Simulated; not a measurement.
**How much do the gradients of Mg3V2O8 depend on the method?**

Cell: a computed structure from the Materials Project (it need not be an observed phase) whose atoms were relaxed with PBE, the cell held.

Space group R-3m:H (No. 166); a = 5.9951, c = 13.7318 Å, γ = 120.00°.

| site | Wyckoff | site symmetry | x | y | z |
| --- | --- | --- | --- | --- | --- |
| Mg | 9e | .2/m | 0.1667 | 0.3333 | 0.3333 |
| V | 6c | 3m | 0.0000 | 0.0000 | 0.8760 |
| O6 | 18h | .m | 0.8215 | 0.1785 | 0.4161 |
| O7 | 6c | 3m | 0.0000 | 0.0000 | 0.7443 |

One atom of each set is listed; the run and its k-mesh use a cell of 13 atoms with edges of 5.74, 5.74, 5.74 Å.

First run. Method: Kohn–Sham DFT, PBE, plane waves and PAW, scalar-relativistic, 420 eV cutoff, Γ-centred 5×5×5 k-points, Fermi–Dirac smearing 0.02 eV.

```json
{"site": "Mg", "V_zz (10²¹ V/m²)": "1.21", "η": "0.98"}
{"site": "V", "V_zz (10²¹ V/m²)": "0.43", "η": "0.00"}
{"site": "O6", "V_zz (10²¹ V/m²)": "2.64", "η": "0.12"}
{"site": "O7", "V_zz (10²¹ V/m²)": "3.92", "η": "0.00"}
```

Second run. The same atoms and settings, except that the functional is r2SCAN and the cutoff is 500 eV.

(1) What does the second run give?

Answers

(1) 

| site | V_zz | η | change of V_zz |
| --- | --- | --- | --- |
| Mg | -1.24 | 0.95 | – |
| V | 0.44 | 0.00 | +0.01 |
| O6 | 3.02 | 0.09 | +0.38 |
| O7 | 4.13 | 0.00 | +0.21 |

The largest change of V_zz along a kept axis is on O6, from 2.64 to 3.02. In per cent, |V_zz| changes by +6 to +14 on O (all sites that start above 0.5, bar those whose gradient vanishes or changes sign or whose main axis turns by over 40°). On Mg the largest principal value lies along another axis in the second run, so the two V_zz can't be compared directly.

For the second run: The largest force is 0.3 eV/Å, so the atoms aren't at the calculated equilibrium and relaxing them would move these values.

Of two timed runs behind this (inputs of 13 atoms), the shorter took 36 s of wall time and the longer 39 s, on one thread of Arm Neoverse V2. Launch command: `dft run input.yaml --threads 1 --pin off --max-ram 2560MiB --backend cpu --events-out ev --progress --plain --runs-dir out`. The hosts were shared with other jobs. The program was a development build.
